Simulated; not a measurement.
Runs of the program on CrTe2. It takes space group P-3m1 (No. 164, trigonal). The conventional cell has a = 3.863 Å, b = 3.863 Å, c = 6.200 Å, α = 90.00°, β = 90.00°, γ = 120.00°. Te (site symmetry 3m) is surrounded by 3 Cr at 2.71 Å. Cr (site symmetry -3m) has 6 Te at 2.71 Å as nearest neighbours. The cell is a database's computed one.

```tsv
task	level	spin	cutoff (eV)	basis error allowed	gap on the mesh (eV)	pressure (GPa)	moment (μB)	largest force (eV/Å)
single point	PBEsol	collinear, ferromagnetic start	258	0.001 eV/atom	none	-3.8	2.52	0.24
band structure	LDA	collinear, ferromagnetic start	239	0.002 eV/atom	-	-5.9	2.49	0.43
band structure	PBEsol	collinear, ferromagnetic start	238	0.002 eV/atom	-	-3.8	2.52	0.24
single point	PBEsol	off	238	0.002 eV/atom	none	(b)	-	(a)
```

Alike in all rows: potentials or basis all-electron LAPW, scalar-relativistic; cell as given; k mesh 8 × 8 × 5; smearing fermi-dirac 0.05 eV.

Task: Fill in the values left out.

Result: (a) 0.30; (b) -8.1.

Caveats: this functional lacks dispersion, which binds the layers, so the pressure and a relaxed spacing across them are unreliable (some runs); a cell with one magnetic atom can't hold antiferromagnetic order, which such compounds often take (some runs).

A k mesh can miss the band edges, and the runs leave out spin-orbit coupling on Te.

A gap of «none» marks a metal or a gap under the smearing width.

Not every run made on this cell is shown here.

Wall times with 3 atoms in the input: LDA band structure, 24 s; PBEsol single point (2 runs), 24 to 25 s each; PBEsol band structure, 25 s. They ran on 4 threads of Arm Neoverse V1 or Intel Xeon at 2.5 GHz (Skylake/Cascade Lake). Each time covers all that its run computed. The hosts were shared, so the times are rough. The program was a development build.
